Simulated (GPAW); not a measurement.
TaSeS:

```
CELL_PARAMETERS angstrom
3.43333 0.00000 0.00000
-1.71666 2.97335 0.00000
0.00000 0.00000 6.39995
ATOMIC_POSITIONS crystal
Ta 0.00000 0.00000 0.01060
Se 0.66667 0.33333 0.74391
S 0.33333 0.66667 0.24549
```

The cell comes from a database or a generator and needn't be the stable form of this composition.

Base run:

* Program: GPAW 26.7.0
* Functional: PBEsol
* Potentials or basis: PAW data sets generated in the run's folder for this functional
* Cutoff: 600 eV
* Basis: pw
* k mesh: 9 × 9 × 4
* Occupations: fermi-dirac, width 0.05 eV
* Spin: no spin polarisation
* Hubbard terms: Ta d U = 1 eV

Its results: pressure -3.5 GPa; largest force 0.355 eV/Å.

After a change of settings the same cell gave: pressure 0.8 GPa; largest force 0.178 eV/Å. Which change was it?
A. hubbard terms from Ta d U = 1 eV to none
B. hubbard terms from Ta d U = 1 eV to Ta d U = 8 eV
C. hubbard terms from Ta d U = 1 eV to Ta d U = 6 eV

C.

Caveats: this functional lacks dispersion, which binds the layers, so the pressure and a relaxed spacing across them are unreliable; U without spin polarisation on a metal has little footing.

Wall time of the runs with 3 atoms in the input: PBEsol band structure, 1.7 min; PBEsol+U band structure (6 runs), 1.8 to 2.1 min each. They ran on one thread of Arm Neoverse V1. This isn't a like-for-like benchmark. The hosts were shared with other jobs, which can slow a run.
